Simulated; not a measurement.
# ZnSnAs2: a trial structure relaxed, part 4 of 4

Where does ZnSnAs2 go from the start given, structure reported for this formula (I-42d, No. 122)?

DFT PBE, scalar-relativistic, plane waves, PAW. Earlier steps stand in the parts before.

## Step 5: The same system, input altered

File input.yaml:

```yaml
crystal:
  lattice:
    - [-2.9687409874, 2.9687409874, 5.9619267231]
    - [2.9687409874, -2.9687409874, 5.9619267231]
    - [2.9687409874, 2.9687409874, -5.9619267231]
  atoms:
    - { symbol: Zn, position: [0.0, 0.0, 0.0] }
    - { symbol: Zn, position: [0.75, 0.25, 0.5] }
    - { symbol: Sn, position: [0.5, 0.5, 0.0] }
    - { symbol: Sn, position: [0.25, 0.75, 0.5] }
    - { symbol: As, position: [0.375, 0.3511634191, 0.4761634191] }
    - { symbol: As, position: [0.6488365809, 0.125, 0.0238365809] }
    - { symbol: As, position: [0.875, 0.8988365809, 0.5238365809] }
    - { symbol: As, position: [0.1011634191, 0.625, 0.9761634191] }
basis:
  ecutwfc: 420
kpoints:
  mp_grid: { grid: [10, 10, 10] }
hamiltonian:
  xc: pbe
  hubbard: { sites: [{ species: Zn, l: p, u_eff: -5.0 }] }
scf:
  occupations: { method: gaussian, width: 0.1 }
  max_iter: 50
output:
  forces: true
  eigenvalues: true
  stress: true
```

Launch:

```bash
$ dft run input.yaml --threads 1 --pin off --max-ram 2560MiB --backend cpu --events-out ev --progress --plain --runs-dir out
```

Output, shortened:

```text
Warning: RAYON_NUM_THREADS=1 ignored (pool sized by the plan → 1); use --threads N
Zn: projections on atomic orbitals take those of the free atom [Ar] 3d10 4s2, of charge +0.00 (hamiltonian.pseudopotentials.projection_atoms); the dataset's partial waves leave at most 6.8e-7 of an orbital's norm unspanned inside its sphere
[...]
  atom   5  As    -0.28397028     0.00000000     0.00000000
  atom   6  As    -0.00000000     0.28397028     0.00000000
  atom   7  As     0.28397028     0.00000000    -0.00000000
  atom   8  As    -0.00000000    -0.28397028     0.00000000
[...]
--- Stress (GPa, compression-positive) ---
       -1.084054       0.000000      -0.000000
        0.000000      -1.084054       0.000000
       -0.000000       0.000000      -1.028551
  P = ⅓ Tr σ = -1.0656 GPa (-10.656 kbar)
--- Band table (eV; the first three rows and the last of 102) ---
[...]
Occupation matrices written to <dir>
```

Run time: 3.7 min. Hardware: 1 thread of Arm Neoverse V1, shared host; peak memory 1.8 GiB.

## Step 6: A look at that input

The run converged and reported no error. Convergence says nothing about whether the input makes sense.

In the input, hamiltonian.hubbard.sites is [{species: Zn, l: p, u_eff: -5.0}]. The U is negative: it rewards fractional occupations of the shell, where a positive U penalises them, and shifts its filled levels up and its empty ones down.

To undo it: delete hamiltonian.hubbard.sites.

```
    run     ending                                                     energy change  pressure (GPa)  gap (eV)  force (eV/Å)  cycles     time
 step 4  converged                                                                 0             0.0      0.00          0.00       -   13 min
altered  converged  -712.5 meV/atom (Hubbard term changed: no physical gain or loss)            -1.1      0.00          0.28      10  3.7 min
```

Changing the Hubbard U moves the energy by -712.5 meV/atom, and the pressure goes from 0.0 to -1.1 GPa and the largest force goes from 0.00 to 0.28 eV/Å. The U term adds an energy of its own, so the shift says nothing about which run is better.

## Step 7: Results

The summary covers parts 1 to 4. Changes of volume or cell count from the first structure of part 1.

Formation energies count from the elements, computed with the same settings in runs not shown here.

```
                          quantity                                                                       value
               cell (conventional)  a = 5.937 Å, b = 5.937 Å, c = 11.924 Å, α = 90.00°, β = 90.00°, γ = 90.00°
                       space group                                                             I-42d (No. 122)
                            volume                                                               26.27 Å³/atom
                   gap on the mesh                                                                none (metal)
formation energy from the elements                                                              -0.191 eV/atom
```

In words: The space group stayed I-42d, and from the first guess the volume went from 25.04 to 26.27 Å³/atom. With -0.19 eV/atom it lies under the elements, which doesn't yet make it stable against other compounds of them. ZnSnAs2 is measured to have a gap, so the metal found with PBE is a failure of that level.

Counted by bands, a gap of 0.02 eV stays open on the mesh in one run that reads as metallic: the smearing reaches across it.
